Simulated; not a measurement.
**MgIn2S4: Electric field gradients**

The cell is a computed structure from the Materials Project (it need not be an observed phase), taken as it stands.

```yaml
crystal:
  lattice:
    - [0.00000, 5.40263, 5.40263]
    - [5.40263, 0.00000, 5.40263]
    - [5.40263, 5.40263, 0.00000]
  atoms:
    - { symbol: Mg, position: [0.50000, 0.50000, 0.50000] }
    - { symbol: Mg, position: [0.75000, 0.75000, 0.75000] }
    - { symbol: In, position: [0.12500, 0.12500, 0.12500] }
    - { symbol: In, position: [0.12500, 0.12500, 0.62500] }
    - { symbol: In, position: [0.12500, 0.62500, 0.12500] }
    - { symbol: In, position: [0.62500, 0.12500, 0.12500] }
    - { symbol: S, position: [0.35365, 0.88212, 0.88212] }
    - { symbol: S, position: [0.36788, 0.36788, 0.36788] }
    - { symbol: S, position: [0.89635, 0.36788, 0.36788] }
    - { symbol: S, position: [0.88212, 0.88212, 0.35365] }
    - { symbol: S, position: [0.88212, 0.88212, 0.88212] }
    - { symbol: S, position: [0.36788, 0.89635, 0.36788] }
    - { symbol: S, position: [0.36788, 0.36788, 0.89635] }
    - { symbol: S, position: [0.88212, 0.35365, 0.88212] }
```

Atoms are numbered from 1 in the order listed; like atoms form one site, named after its first atom.

Method: Kohn–Sham DFT, PBE, plane waves and PAW, scalar-relativistic, 420 eV cutoff, Γ-centred 5×5×5 k-points, Fermi–Dirac smearing 0.02 eV.

V_zz is the principal component of the electric field gradient with the largest magnitude, η = (V_xx − V_yy)/V_zz and C_Q = eQV_zz/h. Directions are in the Cartesian axes of the cell vectors above, for the atom listed; none is given where the gradient is under 0.02 or η is above 0.95.

| site | first atom | first shell | V_zz (10²¹ V/m²) | η | direction of V_zz (x, y, z) |
| --- | --- | --- | --- | --- | --- |
| Mg | 1 | 4 S at 2.47 Å | 0.00 | – | – |
| In | 3 | 6 S at 2.63 Å | -0.98 | 0.00 | 0.58 0.58 0.58 |
| S | 7 | 1 Mg at 2.47 Å, 3 In at 2.63 Å | -0.041 | 0.00 | -0.58 0.58 0.58 |

An axis of threefold or higher order runs through In and S, so V_zz lies along it and η is zero. Mg sits on a cubic site, where every gradient vanishes.

Without spin–orbit coupling (the program notes it for In) the gradients can shift by some per cent, and by up to a factor of two, as the program warns.

Time and hardware: the run behind this (14 atoms in its input) took 12 s of wall time on one thread of Intel Xeon 6975P-C (Granite Rapids). The command was `dft run input.yaml --threads 1 --pin off --max-ram 2560MiB --backend cpu --events-out ev --progress --plain --runs-dir out`. The host was shared, and the program was a development build.
